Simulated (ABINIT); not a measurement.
Set up this calculation in ABINIT 10.8.3 (patched build), as the native input.

```
Task                : single point
Functional          : PBE
Potentials or basis : PseudoDojo NC SR PBE v0.5 stringent
Cutoff              : 1415 eV
k mesh              : 5 × 5 × 5
Occupations         : fermi-dirac, width 0.05 eV
Spin                : collinear spin, ferromagnetic start
Starting moments    : [2.0, 2.0, 2.0, 1.0] μB
```

TiCo3:

```xyz
4
Lattice="3.5710 0.0000 0.0000 0.0000 3.5710 0.0000 0.0000 0.0000 3.5710" Properties=species:S:1:pos:R:3 pbc="T T T"
Co    1.7855    1.7855    0.0000
Co    1.7855    0.0000    1.7855
Co    0.0000    1.7855    1.7855
Ti    0.0000    0.0000    0.0000
```

The input as run:

run.abi

```
# Pseudopotentials
pp_dirpath "./"
pseudos "Co.upf, Ti.upf"

# Structure
acell 3*1.0 Angstrom
rprim
     3.5710000000     0.0000000000     0.0000000000
     0.0000000000     3.5710000000     0.0000000000
     0.0000000000     0.0000000000     3.5710000000
ntypat 2
znucl 27 22
natom 4
typat 1 1 1 2
xred
     0.5000000000     0.5000000000     0.0000000000
     0.5000000000     0.0000000000     0.5000000000
     0.0000000000     0.5000000000     0.5000000000
     0.0000000000     0.0000000000     0.0000000000

# Plane-wave basis
ecut 52.0

# k points
kptopt 1
ngkpt 5 5 5
nshiftk 1
shiftk 0.0 0.0 0.0

# Exchange and correlation
ixc 11

# Bands and occupations
nband 40
occopt 3
tsmear 0.05 eV

# Spin
nsppol 2
spinat
     0.0000000000     0.0000000000     2.0000000000
     0.0000000000     0.0000000000     2.0000000000
     0.0000000000     0.0000000000     2.0000000000
     0.0000000000     0.0000000000     1.0000000000

# SCF cycle
nstep 100
tolvrs 1.0e-10

# Output
iomode 3
prtwf 0
prtden 0
prteig 0
prtebands 0
prtvol 2
```

Potentials or basis: PseudoDojo NC SR PBE v0.5 stringent.

The run is started by

```sh
$ abinit run.abi > log 2>&1
```

It gave:

```json
{
  "Pressure": "5.3 GPa",
  "Band gap on the k mesh": "none (metal or under the smearing width)",
  "Net moment": "2.35 μB per cell",
  "Site moments": "Co +1.02; Ti -0.37 μB",
  "Valence electrons inside the program's atomic spheres": "Co 15.31; Ti 9.57"
}
```

Caveat: small starting moments can end in a higher magnetic state in this program.

It took 7.7 min on 1 thread of Arm Neoverse N1 (shared host), peak memory 0.16 GiB.
